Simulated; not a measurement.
Run this with the Python package of the program (0.2.0) and show what comes out.

The script, `agau3.py`:
```python
"""Spin moment of AgAu3 in a magnetic field."""

import dft
import numpy as np

SETTINGS = {
    "mesh": (6, 6, 6),
    "filling": "methfessel_paxton",
    "width_ev": 0.05,
}


def main() -> None:
    lattice = dft.Lattice.of(
        [4.1216, 0.0, 0.0],
        [0.0, 4.1216, 0.0],
        [0.0, 0.0, 4.1216],
    )
    sites = [
        ("Ag", [0.5, 0.5, 0.5]),
        ("Au", [0.5, 0.0, 0.0]),
        ("Au", [0.0, 0.5, 0.0]),
        ("Au", [0.0, 0.0, 0.5]),
    ]
    structure = dft.Crystal(lattice=lattice)
    for symbol, position in sites:
        structure = structure.atom(symbol, position)

    calculation = (
        structure.calculation()
        .pseudopotentials("paw")
        .basis(17 * dft.Ha)
        .kpoints(mesh=SETTINGS["mesh"])
        .occupations(SETTINGS["filling"], width=SETTINGS["width_ev"])
        .spin("collinear")
    )
    # the field acts on the spins alone; such large fields lift the response over the noise
    rows = []
    for tesla in [-200, 0, 200]:
        r = (calculation.magnetic_field(tesla) if tesla else calculation).run(threads=1, pin="off").report
        rows.append((tesla, r["magnetization_mub"], r["free_energy_ev"], r["components"].get("e_zeeman", 0.0)))
    lines = [",".join(["B (T)", "moment muB", "F eV", "Zeeman term eV"])] + [",".join(f"{v:.4f}" if isinstance(v, float) else str(v) for v in row) for row in rows]
    print("\n".join(lines))
    with open("zeeman.csv", "w") as handle:
        handle.write("\n".join(lines) + "\n")
    slope = np.polyfit([row[0] for row in rows], [row[1] for row in rows], 1)[0]
    print(f"dM/dB = {1000 * slope:.4f} muB per 1000 T per cell")


if __name__ == "__main__":
    main()
```

`python agau3.py` gives:
```text
RunWarning: this spin-polarised run has no starting moment large enough to seed its density, so its SCF can try parallel moments of its own, which can die out, and starts no order whose moments [...]
B (T),moment muB,F eV,Zeeman term eV
-200,-0.0738,-47038.6751,-0.0009
0,0.0000,-47038.6747,0.0000
200,0.0738,-47038.6751,-0.0009
dM/dB = 0.3692 muB per 1000 T per cell
```
(Warnings from the package without file and line, shortened.)

Total energies depend on the potentials; only differences at equal settings carry meaning. A total without «per atom» is that of the cell as typed. For a metal this k-point mesh is coarse: on a finer one energies can move by several to tens of meV an atom and pressures by half a GPa or more, differences at one mesh by less. Spin-orbit coupling, which matters for elements this heavy, is left out. No functional is typed, so the default, PBE, holds. This cell is a computed structure, which may not be the phase found in nature. Orbital magnetism is left out. The response of a metal hangs strongly on mesh and smearing, and a straight-line fit holds only where the moment is linear in the field. Timing: 24 s on 1 thread of Arm Neoverse V2, on a shared host, peak memory 0.47 GiB.

(Lines on the test bed's own set-up are left out of the output.)
